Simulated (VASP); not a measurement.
## Tl3Cl: single point with PBE

Crystal: Tl3Cl.

```
Tl Cl
1.0
     4.92291    0.00000    0.00000
     0.00000    4.92291    0.00000
     0.00000    0.00000    4.92291
Tl Cl
3 1
Direct
  0.00000 0.50000 0.50000
  0.50000 0.00000 0.50000
  0.50000 0.50000 0.00000
  0.00000 0.00000 0.00000
```

The cell comes from a database or a generator and needn't be the stable form of this composition.

```yaml
Program: VASP 6.6.1
Task: single point
Functional: PBE
Potentials_or_basis: VASP PAW PBE potentials, release 64 (Tl_d, Cl)
Cutoff: 520 eV
k_mesh: 5 × 5 × 5
Occupations: fermi-dirac, width 0.05 eV
Spin: no spin polarisation
Dipole_correction: no
Further_INCAR_settings: ALGO = Fast; EDIFF = 1e-06; NBANDS = 31
```

```
Pressure               : 1.0 GPa
Band gap on the k mesh : none (metal or under the smearing width)
```

Levels at points of the mesh, in eV from the Fermi level:
```tsv
k point	band 21	band 22	band 23	band 24	band 25	band 26
(0.00, 0.00, 0.00)	-4.13	-4.13	-0.04	-0.04	-0.04	4.02
```

Wall time 27 s on 1 thread of AMD EPYC 9R14 (Zen 4), on a shared host, peak memory 0.21 GiB.

Spin-orbit coupling is left out, which matters for the levels of Tl.
